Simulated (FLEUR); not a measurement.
# SnSe2 (P-3m1) in FLEUR: a series of runs, part 2 of 2

FLEUR MaX-R8.1 (patched build s14). The steps go on from the part before.

### 3 Equation of state, PBE, 24.18 Å³/atom (volume scaled by 0.94)

Changes to inp.xml since step 2:

```diff
@@ -24,3 +24,3 @@
       <xi:include xmlns:xi="http://www.w3.org/2001/XInclude" href="sym.xml"> </xi:include>
-      <bulkLattice scale="1.0">
+      <bulkLattice scale="0.9795861087">
          <bravaisMatrix>
@@ -34,3 +34,3 @@
       <species name="Tin (Sn)" element="Sn" atomicNumber="50">
-         <mtSphere radius="2.41" gridPoints="797" logIncrement="0.016"/>
+         <mtSphere radius="2.34" gridPoints="797" logIncrement="0.016"/>
          <atomicCutoffs lmax="9" lnonsphr="7"/>
@@ -50,3 +50,3 @@
       <species name="Selenium (Se)" element="Se" atomicNumber="34">
-         <mtSphere radius="2.28" gridPoints="753" logIncrement="0.017"/>
+         <mtSphere radius="2.21" gridPoints="753" logIncrement="0.017"/>
          <atomicCutoffs lmax="9" lnonsphr="7"/>
```

Potentials or basis: all-electron, FLAPW.

Run with:

```
$ inpgen -f crystal.txt -profile moderate
$ # inp.xml edited to the form shown
$ fleur
```

Run time: 1.9 min. Hardware: 1 thread of AMD EPYC 9R45 (Zen 5), shared host; peak memory 0.14 GiB.

The run converged. Its results:

```
Free energy                                           : -300402.4584 eV
Band gap on the k mesh                                : 0.89 eV, indirect (least direct gap 1.40 eV)
Valence electrons inside the program's atomic spheres : Sn 19.49; Se 13.98 (radii Sn 2.34, Se 2.21 bohr)
```

Caveat: spin-orbit coupling is left out, which moves the levels of the heavy elements; an odd mesh through Γ misses points on the zone boundary, where band edges often lie; this functional lacks dispersion, which binds the layers, so the pressure and a relaxed spacing across them are unreliable.

### 4 Equation of state, PBE, 24.70 Å³/atom (volume scaled by 0.96)

Changes to inp.xml since step 3:

```diff
@@ -24,3 +24,3 @@
       <xi:include xmlns:xi="http://www.w3.org/2001/XInclude" href="sym.xml"> </xi:include>
-      <bulkLattice scale="0.9795861087">
+      <bulkLattice scale="0.9864848297">
          <bravaisMatrix>
```

Run with:

```
$ inpgen -f crystal.txt -profile moderate
$ # inp.xml edited to the form shown
$ fleur
```

Run time: 1.9 min. Hardware: 1 thread of AMD EPYC 9R45 (Zen 5), shared host; peak memory 0.14 GiB.

It converged, with:

- Free energy: -300402.5574 eV
- Band gap on the k mesh: 0.86 eV, indirect (least direct gap 1.30 eV)
- Valence electrons inside the program's atomic spheres: Sn 19.47; Se 13.97 (radii Sn 2.34, Se 2.21 bohr)

Caveat: spin-orbit coupling is left out, which moves the levels of the heavy elements; an odd mesh through Γ misses points on the zone boundary, where band edges often lie; this functional lacks dispersion, which binds the layers, so the pressure and a relaxed spacing across them are unreliable.

### 5 Equation of state, PBE, 25.73 Å³/atom

Changes to inp.xml since step 4:

```diff
@@ -24,3 +24,3 @@
       <xi:include xmlns:xi="http://www.w3.org/2001/XInclude" href="sym.xml"> </xi:include>
-      <bulkLattice scale="0.9864848297">
+      <bulkLattice scale="1.0000000000">
          <bravaisMatrix>
```

Run with:

```
$ inpgen -f crystal.txt -profile moderate
$ # inp.xml edited to the form shown
$ fleur
```

Wall time 2 min (1 thread of AMD EPYC 9R45 (Zen 5), shared host); peak memory 0.15 GiB.

Results (log left out):

| Property | Result |
| --- | --- |
| Free energy | -300402.6983 eV |
| Band gap on the k mesh | 0.81 eV, indirect (least direct gap 1.11 eV) |
| Valence electrons inside the program's atomic spheres | Sn 19.43; Se 13.94 (radii Sn 2.34, Se 2.21 bohr) |

Caveat: spin-orbit coupling is left out, which moves the levels of the heavy elements; an odd mesh through Γ misses points on the zone boundary, where band edges often lie; this functional lacks dispersion, which binds the layers, so the pressure and a relaxed spacing across them are unreliable.

### 6 Equation of state, PBE, 26.76 Å³/atom (volume scaled by 1.04)

Changes to inp.xml since step 5:

```diff
@@ -24,3 +24,3 @@
       <xi:include xmlns:xi="http://www.w3.org/2001/XInclude" href="sym.xml"> </xi:include>
-      <bulkLattice scale="1.0000000000">
+      <bulkLattice scale="1.0131594038">
          <bravaisMatrix>
```

Potentials or basis: all-electron, FLAPW.

Run with:

```
$ inpgen -f crystal.txt -profile moderate
$ # inp.xml edited to the form shown
$ fleur
```

Wall time 2.4 min (1 thread of AMD EPYC 9R45 (Zen 5), shared host); peak memory 0.16 GiB.

Results (log left out):

| Quantity | Value |
| --- | --- |
| Free energy | -300402.7756 eV |
| Band gap on the k mesh | 0.76 eV, indirect (least direct gap 0.94 eV) |
| Valence electrons inside the program's atomic spheres | Sn 19.40; Se 13.91 (radii Sn 2.34, Se 2.21 bohr) |

Caveat: spin-orbit coupling is left out, which moves the levels of the heavy elements; an odd mesh through Γ misses points on the zone boundary, where band edges often lie; this functional lacks dispersion, which binds the layers, so the pressure and a relaxed spacing across them are unreliable.

### 7 Equation of state, PBE, 27.27 Å³/atom (volume scaled by 1.06)

Changes to inp.xml since step 6:

```diff
@@ -24,3 +24,3 @@
       <xi:include xmlns:xi="http://www.w3.org/2001/XInclude" href="sym.xml"> </xi:include>
-      <bulkLattice scale="1.0131594038">
+      <bulkLattice scale="1.0196128224">
          <bravaisMatrix>
```

Run with:

```
$ inpgen -f crystal.txt -profile moderate
$ # inp.xml edited to the form shown
$ fleur
```

Wall time 2.4 min (1 thread of AMD EPYC 9R45 (Zen 5), shared host); peak memory 0.15 GiB.

The run converged. Its results:

```
Free energy                                           : -300402.7943 eV
Band gap on the k mesh                                : 0.73 eV, indirect (least direct gap 0.87 eV)
Valence electrons inside the program's atomic spheres : Sn 19.39; Se 13.90 (radii Sn 2.34, Se 2.21 bohr)
```

Caveat: spin-orbit coupling is left out, which moves the levels of the heavy elements; an odd mesh through Γ misses points on the zone boundary, where band edges often lie; this functional lacks dispersion, which binds the layers, so the pressure and a relaxed spacing across them are unreliable.

### 8 Equation of state, PBE

This step only gathers the single runs of the series.

What came out:

| Property | Result |
| --- | --- |
| Equilibrium volume | 27.87 Å³/atom (rough: see the caveat) |
| Bulk modulus at fixed shape and positions | 57 GPa (rough) |

Energy against volume, from the lowest point:
```tsv
volume (Å³/atom)	energy (meV/atom)
24.182	111.97
24.697	78.98
25.726	32.00
26.755	6.24
27.270	0.00
```

Caveat: the minimum lies near or beyond the end of the volumes run; the cell was scaled at fixed shape and fractional positions, which overstates the stiffness of a crystal with free parameters, most of all of layers and chains; this functional lacks dispersion, which binds the layers, so the pressure and a relaxed spacing across them are unreliable.
